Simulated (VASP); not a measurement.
# A shortcut in VASP and its error: response to an epitaxial strain

The shortcut: only the atoms relax, so c stays. The error is the difference from a run with the tightest settings of the same material, so other plain settings of the shortcut have their share in it. Wanted: D ln c / d ln a, c relaxed at each in-plane lattice within 0.03 d ln c / d ln a; biaxial modulus within 3 %.

| Material | Functional | D ln c / d ln a, c relaxed at each in-plane lattice: error (d ln c / d ln a) | Biaxial modulus: error | Worst error over its tolerance |
|---|---|---|---|---|
| La₂O₃ (P-3m1) | PBE+D3(BJ) | 1.268 | 47 % | 42 |
| MgS (P6_3mc) | PBE | 0.984 | 43 % | 33 |
| PbTe (Fm-3m) | PBE | 0.068 | 3.4 % | 2.3 |
| BaS (Fm-3m) | LDA | 0.293 | 4.6 % | 9.8 |
| MgTe (F-43m) | PBE+D3(BJ) | 1.427 | 147 % | 49 |
| BeTe (F-43m) | RPBE | 0.721 | 24 % | 24 |

6 of the 6 shortcut inputs miss the tolerance; the largest miss is MgTe (F-43m), at 49 times it.

Timing: 6 timed runs behind this (inputs of 4 to 8 atoms) took 36 min to 4.1 h of wall time each (median 69 min), on 4 MPI ranks of various Intel Xeon processors. The hosts were shared, so the times are rough.
